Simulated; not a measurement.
Crystal: Sn.

```
Sn
1.0
    -2.94014    2.94014    1.59930
     2.94014   -2.94014    1.59930
     2.94014    2.94014   -1.59930
Sn
2
Direct
  0.00000 0.00000 0.00000
  0.75000 0.25000 0.50000
```

Base run:

| Property | Result |
| --- | --- |
| Program | unnamed code |
| Functional | PBEsol |
| Potentials or basis | all-electron LAPW, scalar-relativistic |
| Cutoff | 208 eV (chosen from the basis error) |
| Basis error allowed | 0.001 eV/atom |
| k mesh | 9 × 9 × 9 |
| Occupations | fermi-dirac, width 0.05 eV |
| Spin | no spin polarisation |

Its results: pressure -1.4 GPa.

Task: The run is repeated on the same cell with these changes: functional from PBEsol to r2SCAN. What comes out?

Result: Pressure -0.1 GPa.

Run times: two timed runs behind this (inputs of 2 atoms) took 26 s of wall time each, on one thread of Arm Neoverse V1. The hosts were shared with other jobs. The program was a development build.
